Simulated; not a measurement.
**ZnPd: reading a single point**

```xyz
4
Lattice="4.1412 0.0000 0.0000 0.0000 4.1412 0.0000 0.0000 0.0000 3.3796" Properties=species:S:1:pos:R:3 pbc="T T T"
Zn    0.0000    2.0706    1.6898
Zn    2.0706    0.0000    1.6898
Pd    0.0000    0.0000    0.0000
Pd    2.0706    2.0706    0.0000
```

Method: LDA, spin-orbit coupling; PAW, plane waves to 420 eV, 7×7×8 Γ-centred mesh, gaussian occupations (width 0.0923 eV), atoms fixed.

The state carries no moments; the state need not be the lowest.

Task: Metal or insulator?

Result: It is a metal, with about 0.91 states/eV a cell as the mean within 0.25 eV of the Fermi level.

Task: What does the stress say?

Result: The pressure is -13.2 GPa (compression positive), so with the atoms held at these fractions the cell would first shrink. The principal stresses -13.7, -13.7, -12.3 GPa differ, so its shape would change too.

Task: Is it stable against the elements?

Result: -0.54 eV an atom against the elements' usual phases (free molecules for gases, crystals otherwise, with no correction for O₂ or N₂), so it is bound against them; other compounds may still compete. Relaxing would lower it.

Task: Give the Bader charges.

Result: Bader charges in e: Zn +0.42, Pd -0.42. In the mean Zn gives up most and Pd takes most.

Origin: a database entry at a rescaled volume. Caveats: atoms or cell far from equilibrium; the SCF threshold is loose for a stress.

Time and hardware: the run behind this (4 atoms in its input) took 86 s of wall time on 2 threads (processor not recorded). The program was a development build.
